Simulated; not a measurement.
# Te2Ru: the cost of one run

Method: reference: DFT, HSE06, plane waves, PAW.

## (1) The starting structure

Symmetry: Pnnm, No. 58, orthorhombic system. The conventional cell has a = 5.332 Å, b = 6.441 Å, c = 4.040 Å, α = 90.00°, β = 90.00°, γ = 90.00°. Te (site symmetry m) is surrounded by 3 Ru at 2.64 to 2.65 Å and 1 Te at 2.90 Å. Ru (site symmetry 2/m) has 6 Te at 2.64 to 2.65 Å as nearest neighbours.

As a file:

```
Te Ru
1.0
     5.33242    0.00000    0.00000
     0.00000    6.44054    0.00000
     0.00000    0.00000    4.03981
Te Ru
4 2
Direct
  0.21961 0.36713 0.00000
  0.78039 0.63287 0.00000
  0.71961 0.13287 0.50000
  0.28039 0.86713 0.50000
  0.00000 0.00000 0.00000
  0.50000 0.50000 0.50000
```

## (2) Reference

input.yaml reads:

```yaml
crystal:
  lattice:
    - [5.3324217359, 0.0, 0.0]
    - [0.0, 6.4405402383, 0.0]
    - [0.0, 0.0, 4.0398070714]
  atoms:
    - { symbol: Te, position: [0.2196091441, 0.3671280619, 0.0] }
    - { symbol: Te, position: [0.7803908559, 0.6328719381, 0.0] }
    - { symbol: Te, position: [0.7196091441, 0.1328719381, 0.5] }
    - { symbol: Te, position: [0.2803908559, 0.8671280619, 0.5] }
    - { symbol: Ru, position: [0.0, 0.0, 0.0] }
    - { symbol: Ru, position: [0.5, 0.5, 0.5] }
kpoints:
  mp_grid: { grid: [2, 2, 4] }
hamiltonian:
  xc: hse06
scf:
  occupations: { method: fixed }
  n_extra_bands: 5
output:
  forces: true
  stress: true
  eigenvalues: true
```

Command:

```console
dft run input.yaml --threads 4 --pin off --max-ram 4608MiB --backend cpu --events-out ev --progress --plain --runs-dir out
```

What time and memory should one allow on 4 threads of Arm Neoverse N1, shared host?

About 59 s, with a peak of 1.7 GiB.
